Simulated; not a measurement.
The system is EuAl2Ge2.

```
Eu Ge Al
1.0
     4.21400    0.00000    0.00000
    -2.10700    3.64943    0.00000
     0.00000    0.00000    7.32000
Eu Ge Al
1 2 2
Direct
  0.00000 0.00000 0.00000
  0.66667 0.33333 0.73160
  0.33333 0.66667 0.26840
  0.66667 0.33333 0.36170
  0.33333 0.66667 0.63830
```

| Item | Value |
| --- | --- |
| Program | unnamed code |
| Task | relaxation of cell and atoms |
| Functional | PBEsol |
| Dispersion | D3(BJ) |
| Potentials or basis | built-in PAW |
| Cutoff | 420 eV (not typed: the program's choice for these potentials) |
| k mesh | 7 × 7 × 4 |
| Occupations | fermi-dirac, width 0.05 eV |
| Spin | collinear spin, ferromagnetic start |
| Starting moments | [7.0, 0.0, 0.0, 0.0, 0.0] μB |

At the start: volume 22.51 Å³/atom.

How do energy, volume and symmetry change on relaxing?

It ends after 5 steps and the volume is 20.55 Å³/atom (-8.7 %); space group P-3m1 (No. 164, to 0.05 Å); moment 6.83 μB per cell.

The path:
| step | energy change (eV) | largest force (eV/Å) | volume (Å³) |
| --- | --- | --- | --- |
| 1 | 0.0000 | 0.3072 | 112.57 |
| 2 | -0.2247 | 0.0728 | 103.57 |
| 3 | -0.2334 | 0.0393 | 102.49 |
| 4 | -0.2338 | 0.0033 | 102.76 |
| 5 | -0.2314 | 0.0033 | 102.76 |

Final structure:
```
Eu Ge Al
1.0
     4.16291    0.00000    0.00000
    -2.08146    3.60519    0.00000
     0.00000    0.00000    6.84668
Eu Ge Al
1 2 2
Direct
  0.00000 0.00000 0.00000
  0.66667 0.33333 0.74264
  0.33333 0.66667 0.25736
  0.66667 0.33333 0.36542
  0.33333 0.66667 0.63458
```

Caveat: the plane-wave basis is chosen anew once the cell has moved, so the energies of steps on either side of that aren't comparable; without U or exact exchange the f levels are misplaced, which can close gaps and shift moments and volumes; pairwise dispersion overbinds metals, which lowers pressure and volume; the PAW data sets come from PBE, with cores solved anew for the run's functional, which leaves a small shift of forces and pressure.

The PBEsol+D3(BJ) cell relaxation behind this (5 atoms in its input) took 15 s of wall time on 2 threads of AMD EPYC 9R45 (Zen 5), with a peak memory of 0.6 GiB. Launch command: `dft run input.yaml --threads 2 --pin off --max-ram 5632MiB --backend cpu --events-out ev --progress --plain --runs-dir out`. The host was shared with other jobs. The program was a development build.
